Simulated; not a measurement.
Relaxation of EuZn₂As₂, step by step

Method: PBE with spin–orbit coupling; two-component spinors; PAW, 420 eV, Γ-centred 8×8×4 mesh, 0.05 eV Gaussian smearing. The datasets are the program's generated set soft_2.

The chain of runs began from a structure of the Materials Project database, expanded in volume; all values here are this work's own. Such entries can be computed or ordered models and not known phases.

```yaml
crystal:
  lattice:
    - [4.3445145834, 0.0, 0.0]
    - [-2.1722572917, 3.7624599964, 0.0]
    - [0.0, 0.0, 7.2009844717]
  atoms:
    - { symbol: As, position: [0.6666666667, 0.3333333333, 0.7345854107] }
    - { symbol: As, position: [0.3333333333, 0.6666666667, 0.2654145893] }
    - { symbol: Eu, position: [0.0, 0.0, 0.0], spin: 7.01, spin_axis: [0.0, 0.0, 1.0] }
    - { symbol: Zn, position: [0.6666666667, 0.3333333333, 0.3652425167] }
    - { symbol: Zn, position: [0.3333333333, 0.6666666667, 0.6347574833] }
basis:
  ecutwfc: 420
  ecutrho_ratio: 4
kpoints:
  mp_grid: { grid: [8, 8, 4] }
hamiltonian:
  xc: pbe
scf:
  occupations: { method: gaussian, width: 0.05 }
output:
  forces: true
  stress: true
  eigenvalues: true
  populations: true
magnetization:
  noncollinear: true
  spin_orbit: true
relax:
  f_tol: 0.01
  max_steps: 40
  cell: { stress_tol: 0.1, fix: [volume] }
```

Launched as:
```sh
dft run input.yaml --threads 4 --pin off --max-ram 7168MiB --backend cpu --events-out ev --progress --plain --runs-dir out
```

Positions (Å) and forces (eV/Å) at the first step:

```xyz
5
Lattice="4.345 0.000 0.000 -2.172 3.762 0.000 0.000 0.000 7.201" Properties=species:S:1:pos:R:3:forces:R:3 pbc="T T T"
As    2.172    1.254    5.290    0.000    0.000   -0.049
As    0.000    2.508    1.911    0.000    0.000    0.049
Eu    0.000    0.000    0.000    0.000    0.000    0.000
Zn    2.172    1.254    2.630    0.000    0.000    0.015
Zn    0.000    2.508    4.571    0.000    0.000   -0.015
```

Question: Where does the relaxation end?

Answer: After 3 further evaluations the energy is 0.1 meV/atom lower and the largest force component 0.000 eV/Å; space group P-3m1. The volume was held, and the pressure there is -3.3 GPa, so this isn't the equilibrium cell, whose volume is 22.0 against 23.5 Å³/atom here.
```xyz
5
Lattice="4.341 0.000 0.000 -2.170 3.759 0.000 0.000 0.000 7.213" Properties=species:S:1:pos:R:3 pbc="T T T"
As    2.170    1.253    5.291
As    0.000    2.506    1.922
Eu    0.000    0.000    0.000
Zn    2.170    1.253    2.638
Zn    0.000    2.506    4.575
```

The course:

```
step  E − E(end) (meV/atom)  largest force component (eV/Å)  P (GPa)  a (Å)  b (Å)  c (Å)  accepted
   1                   0.09                           0.049    -3.31  4.345  4.345  7.201       yes
   2                   0.01                           0.012    -3.25  4.341  4.341  7.214       yes
   3                   0.00                           0.000    -3.26  4.341  4.341  7.213       yes
   4                   0.00                           0.000    -3.26  4.341  4.341  7.213       yes
```

Late in the path the plane-wave basis is renewed for the changed cell, which shifts energy and pressure at the same geometry (Pulay error), so rows before the renewal hold an offset.

Step 2 in full:

```xyz
5
Lattice="4.341 0.000 0.000 -2.170 3.759 0.000 0.000 0.000 7.214" Properties=species:S:1:pos:R:3:forces:R:3 pbc="T T T"
As    2.170    1.253    5.290    0.000    0.000    0.012
As    0.000    2.506    1.924    0.000    0.000   -0.012
Eu    0.000    0.000    0.000    0.000    0.000    0.000
Zn    2.170    1.253    2.639    0.000    0.000   -0.002
Zn    0.000    2.506    4.575    0.000    0.000    0.002
```

Cost: 2.8 min on 4 threads of Arm Neoverse V2 (shared host), peak memory 1.6 GiB.

No antiparallel order was tried.
